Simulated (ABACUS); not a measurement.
# CdSe (Fm-3m) in ABACUS: further runs

Runs on CdSe. Level: LDA. Tasks: equation of state.

Program: ABACUS 3.10.1. These are calculated values, not measurements. Logs are shortened: lines on timing, memory, paths and dates and some standing lists are left out, and cuts for length are marked.

### 1 The crystal as given

Symmetry: Fm-3m, No. 225, cubic system. The conventional cell has a = 5.748 Å, b = 5.748 Å, c = 5.748 Å, α = 90.00°, β = 90.00°, γ = 90.00°. Around Cd (site symmetry m-3m) lie 6 Se at 2.87 Å. Around Se (site symmetry m-3m) lie 6 Cd at 2.87 Å.

Measurements of this composition are mostly on another form, of space group No. 186.

### 2 Equation of state, LDA, 22.31 Å³/atom (volume scaled by 0.94)

The input, INPUT:

```
INPUT_PARAMETERS
suffix              CdSe
calculation         scf
basis_type          pw
pseudo_dir          ./
latname             fcc
symmetry            1
dft_functional      pz
ecutwfc             103
pseudo_rcut         7
nspin               1
nbands              17
ks_solver           dav
smearing_method     fd
smearing_sigma      0.00367493
scf_thr             1e-08
scf_nmax            100
mixing_type         broyden
mixing_beta         0.7
cal_force           1
cal_stress          1
kpar                4
```

The input, STRU:

```
ATOMIC_SPECIES
Cd 112.4140 Cd_ONCV_PBE-1.2.upf
Se 78.9710 Se_ONCV_PBE-1.2.upf

LATTICE_CONSTANT
10.6402516049

ATOMIC_POSITIONS
Direct

Cd
0.0
1
0.0000000000 0.0000000000 0.0000000000 1 1 1

Se
0.0
1
0.5000000000 0.5000000000 0.5000000000 1 1 1
```

The input, KPT:

```
K_POINTS
0
Gamma
6 6 6 0 0 0
```

Potentials or basis: SG15 ONCV 1.2 PBE, plane waves.

Started as:

```bash
$ OMP_NUM_THREADS=1 mpirun -np 4 abacus > log
```

running log:

```text
ABACUS v3.10.1

               Atomic-orbital Based Ab-initio Computation at UStc

 ------------------------------------------------------------------------------------

 READING GENERAL INFORMATION
                           global_out_dir = OUT.CdSe/
                           global_in_card = INPUT
                               pseudo_dir = ./
                              orbital_dir =
                                    DSIZE = 4
                                    GSIZE = 1

 READING UNITCELL INFORMATION
                                    ntype = 2
                  lattice constant (Bohr) = 10.6403
              lattice constant (Angstrom) = 5.63058

 READING ATOM TYPE 1
                               atom label = Cd
                      L=0, number of zeta = 1
                      L=1, number of zeta = 1
                      L=2, number of zeta = 1
             number of atom for this type = 1

 READING ATOM TYPE 2
                               atom label = Se
                      L=0, number of zeta = 1
                      L=1, number of zeta = 1
                      L=2, number of zeta = 1
             number of atom for this type = 1

                        TOTAL ATOM NUMBER = 2
DIRECT COORDINATES
    atom                   x                   y                   z     mag                  vx                  vy                  vz
taud_Cd1            0.0000000000        0.0000000000        0.0000000000  0.0000        0.0000000000        0.0000000000        0.0000000000
taud_Se1            0.5000000000        0.5000000000        0.5000000000  0.0000        0.0000000000        0.0000000000        0.0000000000

                          Volume (Bohr^3) = 301.159
                             Volume (A^3) = 44.6271

 Lattice vectors: (Cartesian coordinate: in unit of a_0)
                 -0.5                  +0                +0.5
                   +0                +0.5                +0.5
                 -0.5                +0.5                  +0
 Reciprocal vectors: (Cartesian coordinate: in unit of 2 pi/a_0)
                   -1                  -1                  +1
                   +1                  +1                  +1
                   -1                  +1                  -1
 The esolver type has been set to : ksdft_pw

                PAO radial cut off (Bohr) = 7

 Read in pseudopotential file is Cd_ONCV_PBE-1.2.upf
                     pseudopotential type = NC
          exchange-correlation functional = PBE
                 nonlocal core correction = 0
                        valence electrons = 20
                                     lmax = 2
                           number of zeta = 0
[... 5 lines left out ...]
                           L of projector = 2
                           L of projector = 2
 XC functional updated to : pz
          exchange-correlation functional = PZ
                PAO radial cut off (Bohr) = 7

 Read in pseudopotential file is Se_ONCV_PBE-1.2.upf
                     pseudopotential type = NC
          exchange-correlation functional = PBE
                 nonlocal core correction = 0
                        valence electrons = 6
                                     lmax = 2
                           number of zeta = 0
[... 5 lines left out ...]
                           L of projector = 2
                           L of projector = 2
 XC functional updated to : pz
          exchange-correlation functional = PZ
     initial pseudo atomic orbital number = 0

 SETUP THE ELECTRONS NUMBER
            electron number of element Cd = 20
      total electron number of element Cd = 20
            electron number of element Se = 6
      total electron number of element Se = 6
            AUTOSET number of electrons:  = 26
                           occupied bands = 13
                                   NBANDS = 17
                                   NLOCAL = 18

%%%%%%%%%%%%%%%%%%%%%%%%%%%%%%%%%%%%%%%%%%%%%%%%%%%%%%%%%%%%%%%%%%%%%%%%%%%%%%%%%%%%%%%%%%%%%%%%%%%%%%%%%%
 Warning: the number of valence electrons in pseudopotential > 12 for Cd: [Kr] 4d10 5s2
 Pseudopotentials with additional electrons can yield (more) accurate outcomes, but may be less efficient.
 If you're confident that your chosen pseudopotential is appropriate, you can safely ignore this warning.
%%%%%%%%%%%%%%%%%%%%%%%%%%%%%%%%%%%%%%%%%%%%%%%%%%%%%%%%%%%%%%%%%%%%%%%%%%%%%%%%%%%%%%%%%%%%%%%%%%%%%%%%%%

 SETUP THE PLANE WAVE BASIS
 energy cutoff for charge/potential (unit:Ry) = 412
            fft grid for charge/potential = [ 50, 50, 50 ]
                        fft grid division = [ 1, 1, 1 ]
        big fft grid for charge/potential = [ 50, 50, 50 ]
                                     nbxx = 125000
                                     nrxx = 125000

 SETUP PLANE WAVES FOR CHARGE/POTENTIAL
                    number of plane waves = 42615
                         number of sticks = 1615

 PARALLEL PW FOR CHARGE/POTENTIAL
     PROC   COLUMNS(POT)             PW
[... 31 lines left out ...]
                     BRAVAIS LATTICE NAME = 03. Cubic F (face-centered)
                                    ibrav = 3
                                    IBRAV = 3
                                  BRAVAIS = FACE CENTERED CUBIC
                       LATTICE CONSTANT A = 1
Original cell was already a primitive cell.
                        ROTATION MATRICES = 48
              PURE POINT GROUP OPERATIONS = 48
                   SPACE GROUP OPERATIONS = 48
                              POINT GROUP = O_h
               POINT GROUP IN SPACE GROUP = O_h

 SETUP K-POINTS
                                    nspin = 1
                   Input type of k points = Monkhorst-Pack(Gamma)
                                   nkstot = 216
                       right hand lattice = 1
(for reciprocal lattice: )
                             BRAVAIS TYPE = 2
                     BRAVAIS LATTICE NAME = 02. Cubic I (body-centered)
                                    ibrav = 2
                       right hand lattice = 1
(for k-lattice: )
                             BRAVAIS TYPE = 2
                     BRAVAIS LATTICE NAME = 02. Cubic I (body-centered)
                                    ibrav = 2
                       right hand lattice = 1
                        ROTATION MATRICES = 48
                               nkstot_ibz = 16
K-POINTS REDUCTION ACCORDING TO SYMMETRY
     IBZ    DIRECT_X    DIRECT_Y    DIRECT_Z  WEIGHT  ibz2bz
       1  0.00000000  0.00000000  0.00000000  0.0046       0
       2  0.16666667  0.16666667  0.16666667  0.0370       1
       3  0.33333333  0.33333333  0.33333333  0.0370       2
       4  0.50000000  0.50000000  0.50000000  0.0185       3
       5  0.16666667  0.16666667  0.00000000  0.0278       7
       6  0.33333333  0.33333333  0.16666667  0.1111       8
[... 8 lines left out ...]
      15  0.50000000  0.33333333 -0.33333333  0.1111      52
      16  0.50000000  0.33333333 -0.16666667  0.0556      58

                               nkstot now = 16
[... K-POINTS DIRECT COORDINATES: 16 rows ...]

           k-point number in this process = 4
       minimum distributed K point number = 4
[... stars of the k points ...]

[... K-POINTS CARTESIAN COORDINATES: 4 rows ...]

[... K-POINTS DIRECT COORDINATES: 4 rows ...]

 SETUP PLANE WAVES FOR WAVE FUNCTIONS
     energy cutoff for wavefunc (unit:Ry) = 103
              fft grid for wave functions = [ 50, 50, 50 ]
                    number of plane waves = 6183
                         number of sticks = 439

 PARALLEL PW FOR WAVE FUNCTIONS
     PROC   COLUMNS(POT)             PW
        1            439           6183
 --------------- sum -------------------
        1            439           6183

 SETUP NONLOCAL PSEUDOPOTENTIALS IN PLANE WAVE BASIS
 Cd non-local projectors:
 projector 1 L=0
 projector 2 L=0
 projector 3 L=1
 projector 4 L=1
 projector 5 L=2
 projector 6 L=2
 Se non-local projectors:
 projector 1 L=0
 projector 2 L=0
 projector 3 L=1
 projector 4 L=1
 projector 5 L=2
 projector 6 L=2
      TOTAL NUMBER OF NONLOCAL PROJECTORS = 36

 Init Non-Local PseudoPotential table :
 Init Non-Local-Pseudopotential done.

                                     npwx = 5342

 -------------------------------------------
 SELF-CONSISTENT
 -------------------------------------------
                                 init_chg = atomic

 PW ALGORITHM --------------- ION=   1  ELEC=   1--------------------------------

 Notice: Threshold on eigenvalues was too large.
 hsover_error=0.26 > DRHO=0.102538
 Origin diag ethr = 0.01
 New diag ethr = 0.000394376

 Density error is 0.0917249989399
                          Error Threshold = 0.000394376294134
----------------------------------------------------------
     Energy           Rydberg                 eV
----------------------------------------------------------
 E_KohnSham     -329.4353351702      -4482.1976808544
 E_Harris       -333.8983559590      -4542.9201938740
 E_Fermi        0.7613394451         10.3585545656
----------------------------------------------------------
[... 75 lines left out ...]
 Density error is 8.4518548842e-10
                          Error Threshold = 8.92512323802e-10
----------------------------------------------------------
     Energy           Rydberg                 eV
----------------------------------------------------------
 E_KohnSham     -329.4663953511      -4482.6202762952
 E_KS(sigma->0) -329.4661950782      -4482.6175514426
 E_Harris       -329.4668012572      -4482.6257989311
 E_band         -31.3651567351       -426.7448502602
 E_one_elec     -181.0307337561      -2463.0494922037
 E_Hartree      95.4627035281        1298.8367144666
 E_xc           -31.4466203217       -427.8532192182
 E_Ewald        -212.4513442555      -2890.5488296347
 E_entropy(-TS) -0.0004005458        -0.0054497052
 E_descf        0.0000000000         0.0000000000
 E_exx          0.0000000000         0.0000000000
 E_Fermi        0.7813570729         10.6309083639
----------------------------------------------------------

 charge density convergence is achieved
 final etot is -4482.6202763 eV
 EFERMI = 10.630908364 eV

 STATE ENERGY(eV) AND OCCUPATIONS    NSPIN == 1
 1/4 kpoint (Cartesian) = 0.0000 0.0000 0.0000 (5209 pws)
       1       -91.5857     0.00925926
       2       -52.4612     0.00925926
       3       -52.4612     0.00925926
       4       -52.4612     0.00925926
       5       -2.77053     0.00925926
       6        2.61878     0.00925926
[... 9 lines left out ...]
      16        19.1555    8.37015e-77
[... 45 lines left out ...]
       5       -1.67472      0.0370370
       6        2.33757      0.0370370
[... 9 lines left out ...]
      16        15.4923    2.20232e-44
      17        16.7214    4.64631e-55

------------------------------------------------------------------------------------------
 TOTAL-FORCE (eV/Angstrom)
------------------------------------------------------------------------------------------
                       Cd1         0.0000000000         0.0000000000         0.0000000000
                       Se1         0.0000000000         0.0000000000         0.0000000000
------------------------------------------------------------------------------------------

----------------------------------------------------------------
 TOTAL-STRESS (KBAR)
----------------------------------------------------------------
       -22.0732737806         0.0000000000         0.0000000000
         0.0000000000       -22.0732737806         0.0000000000
         0.0000000000         0.0000000000       -22.0732737806
----------------------------------------------------------------
 TOTAL-PRESSURE: -22.073274 KBAR

 --------------------------------------------
 !FINAL_ETOT_IS -4482.6202762951634213 eV
 --------------------------------------------
```

Run time: 13 s. Hardware: 4 MPI ranks of Intel Xeon Platinum 8488C (Sapphire Rapids), shared host; peak memory 0.44 GiB.

Results:

```
Free energy            : -4482.6203 eV
Pressure               : -2.2 GPa
Band gap on the k mesh : none (metal or under the smearing width)
```

Caveat: the potentials were made for another functional, which shifts forces and pressure.

### 3 Equation of state, LDA, 23.26 Å³/atom (volume scaled by 0.98)

INPUT is that of step 2.

Changes to STRU since step 2:

```diff
@@ -5,3 +5,3 @@
 LATTICE_CONSTANT
-10.6402516049
+10.7890855890
```

KPT is that of step 2.

Potentials or basis: SG15 ONCV 1.2 PBE, plane waves.

Started as:

```bash
$ OMP_NUM_THREADS=1 mpirun -np 4 abacus > log
```

It took 14 s on 4 MPI ranks of Intel Xeon Platinum 8488C (Sapphire Rapids), shared host; peak memory 0.48 GiB.

It converged, with:

```yaml
Free_energy: -4482.5788 eV
Pressure: -4.7 GPa
Band_gap_on_the_k_mesh: none (metal or under the smearing width)
```

Caveat: the potentials were made for another functional, which shifts forces and pressure.

### 4 Equation of state, LDA, 24.21 Å³/atom (volume scaled by 1.02)

INPUT is that of step 3.

Changes to STRU since step 3:

```diff
@@ -5,3 +5,3 @@
 LATTICE_CONSTANT
-10.7890855890
+10.9339228126
```

KPT is that of step 3.

Started as:

```bash
$ OMP_NUM_THREADS=1 mpirun -np 4 abacus > log
```

Run time: 14 s. Hardware: 4 MPI ranks of Intel Xeon Platinum 8488C (Sapphire Rapids), shared host; peak memory 0.48 GiB.

The run converged. Its results:

* Free energy: -4482.5109 eV
* Pressure: -6.7 GPa
* Band gap on the k mesh: none (metal or under the smearing width)

Caveat: the potentials were made for another functional, which shifts forces and pressure.

### 5 Equation of state, LDA, 25.16 Å³/atom (volume scaled by 1.06)

INPUT is that of step 4.

Changes to STRU since step 4:

```diff
@@ -5,3 +5,3 @@
 LATTICE_CONSTANT
-10.9339228126
+11.0750212501
```

KPT is that of step 4.

Started as:

```bash
$ OMP_NUM_THREADS=1 mpirun -np 4 abacus > log
```

Run time: 16 s. Hardware: 4 MPI ranks of Intel Xeon Platinum 8488C (Sapphire Rapids), shared host; peak memory 0.48 GiB.

The run converged. Its results:

| Quantity | Value |
| --- | --- |
| Free energy | -4482.4223 eV |
| Pressure | -8.2 GPa |
| Band gap on the k mesh | none (metal or under the smearing width) |

Caveat: the potentials were made for another functional, which shifts forces and pressure.

### 6 Equation of state, LDA

Potentials or basis: SG15 ONCV 1.2 PBE, plane waves.

No new run: the results of the series are fitted here.

What came out:

```
Equilibrium volume : 21.66 Å³/atom (rough: see the caveat)
Bulk modulus       : 78 GPa (rough)
```

Energy against volume, from the lowest point:
```tsv
volume (Å³/atom)	energy (meV/atom)
22.314	0.00
23.263	20.72
24.213	54.71
25.162	98.97
```

Caveat: the minimum lies near or beyond the end of the volumes run; the potentials were made for another functional, which shifts forces and pressure.
